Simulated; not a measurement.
Set up this calculation, as the native input.

| Quantity | Value |
| --- | --- |
| Task | elastic constants |
| Functional | PBEsol |
| Potentials or basis | built-in PAW |
| Cutoff | 420 eV (not typed: the program's choice for these potentials) |
| k mesh | 7 × 7 × 7 |
| Occupations | fermi-dirac, width 0.05 eV |
| Spin | collinear spin, ferromagnetic start |
| Starting moments | [1.0, 1.0] μB |
| Atoms under strain | relaxed |

Crystal: TiNi.

```
Ni Ti
1.0
     2.98807    0.00000    0.00000
     0.00000    2.98807    0.00000
     0.00000    0.00000    2.98807
Ni Ti
1 1
Direct
  0.00000 0.00000 0.00000
  0.50000 0.50000 0.50000
```

The cell comes from a database or a generator and needn't be the stable form of this composition.

One way to write it, as run:

input.yaml

```yaml
crystal:
  lattice:
    - [2.98806613, 0.0, 0.0]
    - [0.0, 2.98806613, 0.0]
    - [0.0, 0.0, 2.98806613]
  atoms:
    - { symbol: Ni, position: [0.0, 0.0, 0.0], spin: 1.0 }
    - { symbol: Ti, position: [0.5, 0.5, 0.5], spin: 1.0 }
hamiltonian:
  xc: pbesol
  pseudopotentials: { kind: paw }
magnetization:
  spin_polarized: true
kpoints:
  mp_grid: { grid: [7, 7, 7] }
scf:
  occupations: { method: fermi_dirac, width: 0.05 }
output:
  forces: true
  stress: true
elastic:
  mode: relaxed_ion
  stencil: two_point
```

Potentials or basis: built-in PAW.

Launch:

```sh
$ dft run input.yaml --threads 2 --pin off --max-ram 5632MiB --backend cpu --events-out ev --progress --plain --runs-dir out
```

Results of the run:

```yaml
Pressure: -3.2 GPa
Band_gap_on_the_k_mesh: none (metal or under the smearing width)
Net_moment: 0.00 μB per cell
Absolute_moment: 0.00 μB per cell
Elastic_constants_C11_C12_C44: 230, 129, 53 GPa
Voigt_bulk_modulus: 163 GPa
```

Caveat: the cell is more than 3 GPa from zero pressure, which shifts response properties; elastic constants of metals need much finer meshes, so these are rough; the PAW data sets come from PBE, with cores solved anew for the run's functional, which leaves a small shift of forces and pressure.

Run time: 4.6 s on 2 threads of Intel(R) Xeon(R) 6975P-C (Granite Rapids), with other jobs on the host, peak memory 0.43 GiB.
